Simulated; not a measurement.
# Li2SnH6O6: field gradients at two levels of theory

Cell: a computed structure from the Materials Project (it need not be an observed phase), taken as it stands.

Space group P2_1/c (No. 14); a = 5.2310, b = 5.6332, c = 10.0886 Å, β = 114.10°.

| site | Wyckoff | site symmetry | x | y | z |
| --- | --- | --- | --- | --- | --- |
| Li | 4e | 1 | 0.0636 | 0.7305 | 0.6581 |
| Sn | 2b | -1 | 0.5000 | 0.0000 | 0.0000 |
| H7 | 4e | 1 | 0.0033 | 0.8225 | 0.8794 |
| H11 | 4e | 1 | 0.3331 | 0.4207 | 0.0626 |
| H15 | 4e | 1 | 0.5584 | 0.7530 | 0.2309 |
| O19 | 4e | 1 | 0.1140 | 0.9064 | 0.8342 |
| O23 | 4e | 1 | 0.2561 | 0.2584 | 0.0488 |
| O27 | 4e | 1 | 0.4139 | 0.7544 | 0.1308 |

One atom of each set is listed.

First run. All values are calculated (DFT, PBE, plane waves and PAW, scalar-relativistic, 420 eV cutoff, Γ-centred 4×4×3 k-points, Fermi–Dirac smearing 0.02 eV), not measured.

```tsv
site	V_zz (10²¹ V/m²)	η
Li	0.15	0.38
Sn	3.98	0.30
H7	3.28	0.07
H11	3.55	0.04
H15	3.67	0.06
O19	10.01	0.87
O23	10.25	0.74
O27	10.73	0.88
```

Second run. The same atoms and settings, except that the functional is r2SCAN and the cutoff is 500 eV.

Question: Given the first result, estimate the second.

Answer: 

```
site   V_zz     η  change of V_zz
  Li   0.14  0.40           -0.01
  Sn   3.99  0.27           +0.01
  H7   3.19  0.07           -0.09
 H11   3.47  0.04           -0.08
 H15   3.60  0.06           -0.07
 O19  10.38  0.83           +0.37
 O23  10.66  0.72           +0.41
 O27  11.13  0.84           +0.40
```

The largest change of V_zz is on O23, from 10.25 to 10.66. In per cent, |V_zz| changes by 0 on Sn, -3 to -2 on H, +4 on O (all sites that start above 0.5). Isomer shifts (Sn against SnO₂, from the density at the nucleus and a line fitted to measured compounds for each functional; the lines scatter by about 0.1 mm/s, so smaller changes between functionals mean little): Sn 0.10 → 0.10 mm/s.

Without spin–orbit coupling (the program notes it for Sn) the gradients can shift by some per cent, and by up to a factor of two, as the program warns.
For the first run: With these PAW files V_zz is typically within 2 to 3 % of all-electron values, but misses above 10 % occur on Li.
For the second run: At this cell the r2SCAN pressure is -5 GPa, so with r2SCAN the cell would shrink if it were relaxed. The entry's cell may itself be off. The largest force is 0.5 eV/Å, so the atoms aren't at the calculated equilibrium and relaxing them would move these values. With these PAW files V_zz is typically within 2 to 3 % of all-electron values, but misses above 10 % occur on Li, Sn.

Of two timed runs behind this (inputs of 30 atoms), the shorter took 60 s of wall time and the longer 2.1 min, on one thread of Arm Neoverse V1. Launch command: `dft run input.yaml --threads 1 --pin off --max-ram 2560MiB --backend cpu --events-out ev --progress --plain --runs-dir out`. The hosts were shared, so the times are rough. The program was a development build.
